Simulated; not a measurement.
Computed with DFT, PBE, PAW with the program's default frozen-core files, scalar-relativistic.

Fixed geometries (conventional cell, sites, source; prototypes and MP cells may be hypothetical) and settings:

BaTiO3: P4mm, a = 4.00 Å, b = 4.00 Å, c = 4.02 Å, α = 90.00°, β = 90.00°, γ = 90.00°; Ba 1a (0.000 0.000 0.000), Ti 1b (0.500 0.500 0.482), O 1b (0.500 0.500 0.016), O 2c (0.500 0.000 0.515); COD 2100858, reported; 7×7×7 k mesh, smearing 0.03 eV, no spin
EuO: F-43m, a = 5.47 Å, b = 5.47 Å, c = 5.47 Å, α = 90.00°, β = 90.00°, γ = 90.00°; Eu 4a (0.000 0.000 0.000), O 4d (0.250 0.250 0.750); zincblende type, relaxed by us; 11×11×11 k mesh, smearing 0.08 eV, cell moment 7.0 μB from parallel starts
CoPdO2: R-3m, a = 2.84 Å, b = 2.84 Å, c = 17.88 Å, α = 90.00°, β = 90.00°, γ = 120.00°; Co 3b (0.667 0.333 0.833), Pd 3a (0.000 0.000 0.000), O 6c (0.333 0.667 0.779); COD 4515175, reported; 15×15×15 k mesh, smearing 0.05 eV, cell moment 0.0 μB from parallel starts
RbNbO3: P4mm, a = 4.01 Å, b = 4.01 Å, c = 4.32 Å, α = 90.00°, β = 90.00°, γ = 90.00°; Rb 1a (0.000 0.000 0.000), Nb 1b (0.500 0.500 0.525), O 1b (0.500 0.500 0.951), O 2c (0.500 0.000 0.474); COD 1568982, measured, may be off; 7×7×7 k mesh, smearing 0.05 eV, no spin

Semilocal functionals give too small gaps and can close them; gaps under 0.4 eV may also close off the mesh.

Spin–orbit coupling is left out, though it moves levels of the heavy atoms by tenths of an eV or more.

The table gives the Bader charge on O.

```tsv
compound	charge	gap
BaTiO3 (P4mm, site c)	?	1.84 eV
EuO (F-43m)	-1.41 e	none
CoPdO2 (R-3m)	?	none
RbNbO3 (P4mm, site b)	-1.12 e	1.56 eV
```

Problem. Give the missing entry: row "BaTiO3 (P4mm, site c)", column "charge".

Solution. -1.26 e.

Problem. Fill in "charge" for the row "CoPdO2 (R-3m)".

Solution. -0.91 e.

Run times: 4 timed runs behind this (inputs of 2 to 5 atoms) took 23 to 98 s of wall time each, on 1 to 2 threads (processor not recorded). The program was a development build.
